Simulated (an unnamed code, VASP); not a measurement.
# Cross-check of Al2O3 (R-3c) between VASP and the unnamed code

Aim: how closely do two programs agree when they are given the same cell, functional and k mesh? Of the first pair: The structure shown is the end of the unnamed-code relaxation below.

Main program and level: unnamed code; plane waves, with VASP 6.6.1 beside it; PBE.

**1. The starting structure**

It takes space group R-3c (No. 167, trigonal). The conventional cell has a = 4.809 Å, b = 4.809 Å, c = 13.125 Å, α = 90.00°, β = 90.00°, γ = 120.00°. Al has 6 O at 1.87 to 1.99 Å nearest. Nearest to O lie 4 Al at 1.87 to 1.99 Å. Farther neighbours and most contacts between anions are not listed.

**2. The unnamed code: relaxation, PBE**

The unnamed code runs on its default PAW (the set named soft_2) files.

This run makes the geometry at which the two programs are then compared.

File input.yaml:

```yaml
crystal:
  lattice:
    - [4.80856007, 0.0, 0.0]
    - [-2.404280035, 4.164335175, 0.0]
    - [0.0, 0.0, 13.12487176]
  atoms:
    - { symbol: Al, position: [0.0, 0.0, 0.647875] }
    - { symbol: Al, position: [0.333333, 0.666667, 0.314542] }
    - { symbol: Al, position: [0.666667, 0.333333, 0.981209] }
    - { symbol: Al, position: [0.0, 0.0, 0.852125] }
    - { symbol: Al, position: [0.333333, 0.666667, 0.518791] }
    - { symbol: Al, position: [0.666667, 0.333333, 0.185458] }
    - { symbol: Al, position: [0.0, 0.0, 0.147875] }
    - { symbol: Al, position: [0.333333, 0.666667, 0.814542] }
    - { symbol: Al, position: [0.666667, 0.333333, 0.481209] }
    - { symbol: Al, position: [0.0, 0.0, 0.352125] }
    - { symbol: Al, position: [0.333333, 0.666667, 0.018791] }
    - { symbol: Al, position: [0.666667, 0.333333, 0.685458] }
    - { symbol: O, position: [0.027169, 0.666667, 0.416667] }
    - { symbol: O, position: [0.360502, 0.333333, 0.083333] }
    - { symbol: O, position: [0.693836, 0.0, 0.75] }
    - { symbol: O, position: [0.027169, 0.360502, 0.916667] }
    - { symbol: O, position: [0.360502, 0.027169, 0.583333] }
    - { symbol: O, position: [0.693836, 0.693836, 0.25] }
    - { symbol: O, position: [0.306164, 0.306164, 0.75] }
    - { symbol: O, position: [0.639498, 0.972831, 0.416667] }
    - { symbol: O, position: [0.972831, 0.639498, 0.083333] }
    - { symbol: O, position: [0.0, 0.693836, 0.75] }
    - { symbol: O, position: [0.333333, 0.360502, 0.416667] }
    - { symbol: O, position: [0.666667, 0.027169, 0.083333] }
    - { symbol: O, position: [0.0, 0.306164, 0.25] }
    - { symbol: O, position: [0.333333, 0.972831, 0.916667] }
    - { symbol: O, position: [0.666667, 0.639498, 0.583333] }
    - { symbol: O, position: [0.306164, 0.0, 0.25] }
    - { symbol: O, position: [0.639498, 0.666667, 0.916667] }
    - { symbol: O, position: [0.972831, 0.333333, 0.583333] }
basis:
  ecutwfc: 420.0
  ecutrho_ratio: 4
  xc_grid: 2
  fft_grid_basis: typed
  precision: f64
kpoints:
  mp_grid: { grid: [2, 2, 1] }
hamiltonian:
  pseudopotentials: { kind: paw }
scf:
  max_iter: 80
  self_checks: high
  occupations: { method: fermi_dirac, width: 0.01 }
relax:
  f_tol: 0.02
  max_steps: 60
  escape_saddle: false
output:
  forces: true
checkpoint:
  write: "../host.semirelax.run"
  compress: false
  write_wavefunctions: true
  write_every: 100000
```

Command:

```sh
$ dft run input.yaml --threads 32 --pin off --max-ram 84787MiB --backend cuda --events-out ev --progress --plain --runs-dir out --max-vram 78GiB
```

Numbers of over 12 decimals in the logs are rounded to 6 here.

Log:

```text
Warning: the atoms were moved onto the symmetric positions of the space group found under crystal.symmetry.tolerance 1.0e-5 (fractional; no operation is sought that the atoms, as they stand in a round, miss by more than twice it, and no atom is moved by as much as it), and the run uses the moved positions. Before a round's move an operation carried an atom to 9.18e-6 Å from where it should land, the largest such dist
Engine: dft, aarch64-unknown-linux-gnu
Pseudopotentials: kind: paw
Pseudopotential: Al, paw, valence charge 3, recommended cutoff 420 eV (normal), Al.paw
Pseudopotential: O, paw, valence charge 6, recommended cutoff 420 eV (normal), O.paw
Functional definition: PBE
  parameter kappa = 0.804
  parameter beta = 0.066725
  exchange = pbe_x(kappa = kappa, mu = beta*pi^2/3)
  correlation = pbe_c(beta = beta)
device memory: the entry about to start is reckoned to put 3.3 GiB on a device that reports 170.2 GiB free (of which the cap on the GPU budget leaves the run 78.0 GiB)
GPU FFT provider: cuFFT
GPU libraries: cuBLAS 13.8.1, cuFFT 12.4.0, cuSOLVER 12.3.2
Crystal: 30 atoms, lattice volume = 262.818 Å³
Basis set: ecut = 420 eV, 5107 PW (Γ), exchange–correlation on 72×72×180 points (8 copies of the dense FFT grid, shifted against one another)
Bands: 102, of which v1, the nominal top of the filled ones, is band 72 counted from 1 (71 counted from 0)
Symmetry: 36 space group operations
Space group: R-3c (ITA 167), of the structure as read, at distance tolerance 6.4e-5 Å
k-points: 2 of 4
Non-local potential: Al, projectors of the file, l = 0: 2, l = 1: 2, l = 2: 1
Non-local potential: O, projectors of the file, l = 0: 2, l = 1: 2, l = 2: 1
PAW form: soft (Blöchl's): semilocal exchange-correlation on the pseudo side does not see the compensation charge
PAW one-centre angular grid: Al, 110 points (default); XC on 64 Gauss nodes
PAW one-centre angular grid: O, 110 points (default); XC on 64 Gauss nodes
Initial density: superposition of atomic densities (neutral atoms: chi_scale 0, normalization atom), corrected by the library's trained network
Initial wavefunctions: pseudopotential atomic-orbital guess
GPU buffer pool allocated for 116640 grid points (all kernels)
GPU transforms: local potential and band sums: pruned to the plane-wave sphere, on 36×36×90
Functional: x = pbe(κ = 0.804, μ = 0.219515), c = pbe(β = 0.066725)
SCF iter   1: F=—  HF=-16708.696296 eV  |Δ(HF+E_count)|=         —  Δρ=1.54e-3  dr2=2.49e-3  Hψ=970
preconditioner: auto → Resta (q_TF=auto, 2.468 Å⁻¹)  ε∞=3.5  [insulator: Δε(μ)=5.843 eV  Ē_g=17.229 eV  σ=0.010 eV  W_gap=1.00  n_scr=64 (ndim 8)  ℏωp=27.5 eV  f_vac=0.000  D(μ)=0.00/eV (n_scr^D=0)  ε∞_Penn≈3.5]
SCF iter   2: F=—  HF=-16708.701074 eV  |Δ(HF+E_count)|=   4.78e-3  Δρ=8.67e-4  dr2=8.16e-4  Hψ=390
SCF iter   3: F=—  HF=-16708.703024 eV  |Δ(HF+E_count)|=   1.95e-3  Δρ=1.87e-4  dr2=5.49e-5  Hψ=307
iter 4 did not close the SCF: its close was put off for the readings that it lacked (scf_convergence_deferred on its scf_iter line)
SCF iter   4: F=-16708.703016 eV  HF=-16708.703016 eV  |Δ(HF+E_count)|=   7.87e-6  Δρ=7.19e-5  dr2=7.13e-6  Hψ=291
iter 5 did not close the SCF: its close was put off for the readings that it lacked (scf_convergence_deferred on its scf_iter line)
SCF iter   5: F=-16708.703019 eV  HF=-16708.703018 eV  |Δ(HF+E_count)|=   2.06e-6  Δρ=1.71e-5  dr2=4.37e-7  Hψ=275
SCF iter   6: F=-16708.703019 eV  HF=-16708.703019 eV  |Δ(HF+E_count)|=   7.26e-7  Δρ=5.23e-6  dr2=4.20e-8  Hψ=476
SCF 1 converged in 6 iterations: F = -16708.703019 eV  dr2 = 4.20e-8
  greatest PAW one-centre occupation: 0.858 electrons in one spin orbital (limit 2), on the O atom at site 23 (counted from 0), in its partial waves of l = 0
relax step   1: F+E_penalty+E_count = -16708.70301892 eV  Δ(F+E_penalty+E_count) = +0.000e0 eV  max|allowed force component| = 9.890e-3 eV/Å  Δτ_max = 0.0000 Å  (6 SCF iters, dr2 threshold 1.00e-5 eV, accepted)
device memory: the entry about to start is reckoned to put 3.3 GiB on a device that reports 170.0 GiB free (of which the cap on the GPU budget leaves the run 78.0 GiB)
GPU FFT provider: cuFFT
GPU libraries: cuBLAS 13.8.1, cuFFT 12.4.0, cuSOLVER 12.3.2
Initial density: handed on by an earlier stage of this run
Initial wavefunctions: those handed on with the density
GPU buffer pool allocated for 116640 grid points (all kernels)
GPU transforms: local potential and band sums: pruned to the plane-wave sphere, on 36×36×90
iter 1 solved again at ethr=3.78e-11 eV; its pass at ethr=3.10e-3 eV (dr2=5.44e-8 eV) is discarded
SCF iter   1: F=—  HF=-16708.702428 eV  |Δ(HF+E_count)|=         —  Δρ=6.01e-6  dr2=5.60e-8  Hψ=572
preconditioner: auto → Resta (q_TF=auto, 2.468 Å⁻¹)  ε∞=3.5  [insulator: Δε(μ)=5.850 eV  Ē_g=17.234 eV  σ=0.010 eV  W_gap=1.00  n_scr=64 (ndim 8)  ℏωp=27.5 eV  f_vac=0.000  D(μ)=0.00/eV (n_scr^D=0)  ε∞_Penn≈3.5]
SCF iter   2: F=—  HF=-16708.703019 eV  |Δ(HF+E_count)|=   5.91e-4  Δρ=3.44e-6  dr2=1.84e-8  Hψ=607
SCF iter   3: F=-16708.703019 eV  HF=-16708.703019 eV  |Δ(HF+E_count)|=   2.26e-8  Δρ=1.52e-6  dr2=4.82e-9  Hψ=570
SCF 2 converged in 3 iterations: F = -16708.703019 eV  dr2 = 4.82e-9
relax step   2: F+E_penalty+E_count = -16708.70301893 eV  Δ(F+E_penalty+E_count) = -8.175e-9 eV  max|allowed force component| = 9.877e-3 eV/Å  Δτ_max = 0.0000 Å  (3 SCF iters, accepted)
device memory: the entry about to start is reckoned to put 4.0 GiB on a device that reports 170.0 GiB free (of which the cap on the GPU budget leaves the run 78.0 GiB)
NSCF: frozen V_eff on 2 k-points
the band table was solved once a step of the walk had ended and its energy, with any forces and stress, was formed, with the checks that follow a solve (1103 applications of the Hamiltonian). They found nothing against the state; the energy, forces and stress were not computed again (output.eigenvalues in the input reference)
SCF converged after 3 iterations
Free energy (F): -16708.703019 eV
Harris-Foulkes:  -16708.703019 eV  (|F-HF|=5.96e-9)
Internal energy: -16708.703019 eV  (E = F + TS)
E sigma→0 (E₀):  -16708.703019 eV
Fermi energy:    10.289470 eV
--- Per-component energies (eV) ---
  E_band       = 159.693143
  E_kinetic    = 3535.479508
  E_local      = -6026.560623  (includes V_loc(G=0)·N_el)
  E_nonlocal   = 970.109753
  E_hartree    = 2232.282321
  E_xc         = -1836.792441
  E_vxc        = -2086.067576  (∫ρ·V_xc dr)
  E_paw        = -8463.088996  (= ΣΔE_a)
  E_vpaw       = -697.874718  (= ΣTr[D̂ρ^β])
  E_aug_tail   = 0.045456  (compensation charges beyond the density's cutoff)
  E_ewald      = -7120.177997
  E_smearing   = -0.000000  (= −TS)
  E_closure    = -0.000000  (closes the sum)
  Σ components = -16708.703019   (vs F -16708.703019, Δ=0.00e0)
--- Forces (eV/Å), atoms counted from 1 ---
  atom   1  Al     0.00000000     0.00000000    -0.00733320
  atom   2  Al     0.00000000     0.00000000    -0.00733320
  atom   3  Al     0.00000000     0.00000000    -0.00733320
  atom   4  Al     0.00000000    -0.00000000     0.00733320
  atom   5  Al     0.00000000    -0.00000000     0.00733320
  atom   6  Al     0.00000000    -0.00000000     0.00733320
  [... 24 more lines of this table ...]
  max |Σ_I F_I| component: 1.39e-17 eV/Å
--- Band table (eV) ---
  k-point 0: bands = ["-11.6275", "-11.1780", "-11.1780", "-10.0995", "-10.0995", "-9.4150", "-9.1528", "-9.1528", "-9.0908", "-9.0908", "-9.0908", "-9.0908", "-8.9397", "-8.9397", "-8.9397", "-8.9397
  k-point 1: bands = ["-10.6323", "-10.6323", "-10.5168", "-10.2797", "-10.2797", "-9.8800", "-9.6774", "-9.4995", "-9.3697", "-9.3697", "-9.3015", "-9.3015", "-9.2693", "-9.0155", "-9.0155", "-8.9225
--- Relaxed structure (2 steps of the walk, 2 accepted, 0 SCFs on fresh bases) ---
  F+E_penalty+E_count = -16708.70301893 eV   max|allowed force component| = 9.877e-3 eV/Å
  atoms:
    - { symbol: Al, position: [0.0, 0.0, 0.647875] }
    - { symbol: Al, position: [0.333333, 0.666667, 0.314542] }
    - { symbol: Al, position: [0.666667, 0.333333, 0.981209] }
    - { symbol: Al, position: [0.0, 0.0, 0.852125] }
    - { symbol: Al, position: [0.333333, 0.666667, 0.518791] }
    - { symbol: Al, position: [0.666667, 0.333333, 0.185458] }
  [... 24 more lines of this table ...]
```

The job ended after 1.6 s (1 × NVIDIA GB200 (shared by up to 2 runs) with 32 threads of Arm Neoverse V2, shared host; peak memory 1.1 GiB).

[end of part 1 of 3]

[Lines on the potential files, build, host, timing and source positions are cut from VASP's logs without a mark.]

[Logs are printed without paths, hosts, clocks, repeated set-up lines and the standing remarks that a program may print on its own settings, such as how far it seeks lower states.]

[Hosts, paths, dates, database ids (printed as entryN), source tags and the programs' standing remarks are cut or masked in the printed files.]

[VASP runs that did not converge can be left out without a line of their own.]
